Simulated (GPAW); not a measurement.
The system is Sn.

```
Sn
1.0
    -1.89465    1.89465    1.89465
     1.89465   -1.89465    1.89465
     1.89465    1.89465   -1.89465
Sn
1
Direct
  0.00000 0.00000 0.00000
```

This isn't the form of Sn at room conditions, which is tetragonal (white tin).

* Program: GPAW 26.7.0
* Task: relaxation of cell and atoms
* Functional: PBE
* Dispersion: D3(BJ)
* Potentials or basis: GPAW PAW data sets (gpaw-data 1.2.1)
* Cutoff: 600 eV
* Basis: pw
* k mesh: 10 × 10 × 10
* Occupations: fermi-dirac, width 0.05 eV
* Spin: no spin polarisation

At the start: pressure -1.9 GPa; volume 27.20 Å³/atom.

Problem. How do energy, volume and symmetry change on relaxing?

Solution. Over 3 steps the energy falls by 6.8 meV/atom and the volume is 26.07 Å³/atom (-4.2 %); space group Im-3m (No. 229, to 0.05 Å).

The path:
```tsv
step	energy change (eV)	largest force (eV/Å)	pressure (GPa)	volume (Å³)
1	0.0000	0.0000	-1.87	27.20
2	-0.0037	0.0000	-1.29	26.84
3	-0.0068	0.0000	0.10	26.07
```

Final structure:
```
CELL_PARAMETERS angstrom
-1.86787 1.86787 1.86787
1.86787 -1.86787 1.86787
1.86787 1.86787 -1.86787
ATOMIC_POSITIONS crystal
Sn 0.00000 0.00000 0.00000
```

Caveat: the real-space grid changes only in steps as the cell moves; pairwise dispersion overbinds metals, which lowers pressure and volume.

The PBE+D3(BJ) cell relaxation behind this needed 44 s of wall time on one thread of Arm Neoverse N1. The host was shared, so the time is rough.
